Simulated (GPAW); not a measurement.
Ir:

```xyz
1
Lattice="0.0000 1.9156 1.9156 1.9156 0.0000 1.9156 1.9156 1.9156 0.0000" Properties=species:S:1:pos:R:3 pbc="T T T"
Ir    0.0000    0.0000    0.0000
```

- Program: GPAW 26.7.0
- Task: relaxation of cell and atoms
- Functional: LDA
- Potentials or basis: the program's PAW data sets (release 1.2.1) made for this functional
- Cutoff: 600 eV
- Basis: pw
- k mesh: 12 × 12 × 12
- Occupations: fermi-dirac, width 0.05 eV
- Spin: no spin polarisation

At the start: pressure -8.8 GPa; volume 14.06 Å³/atom.

Question: Where does the relaxation end?

Answer: Over 3 steps the energy falls by 8.7 meV/atom and the volume is 13.74 Å³/atom (-2.2 %); space group Fm-3m (No. 225, to 0.05 Å).

Step by step:
```csv
step,energy change (eV),largest force (eV/Å),pressure (GPa),volume (Å³)
1,0.0000,0.0000,-8.83,14.06
2,-0.0068,0.0000,4.25,13.60
3,-0.0087,0.0000,-0.14,13.74
```

Final structure:
```yaml
crystal:
  lattice:
    - [0.00000, 1.90119, 1.90119]
    - [1.90119, 0.00000, 1.90119]
    - [1.90119, 1.90119, 0.00000]
  atoms:
    - { symbol: Ir, position: [0.00000, 0.00000, 0.00000] }
```

Caveat: the real-space grid changes only in steps as the cell moves.

Run time: the LDA cell relaxation behind this took 21 s of wall time on one thread of Intel Xeon Platinum 8488C (Sapphire Rapids). The host was shared, so the time is rough.
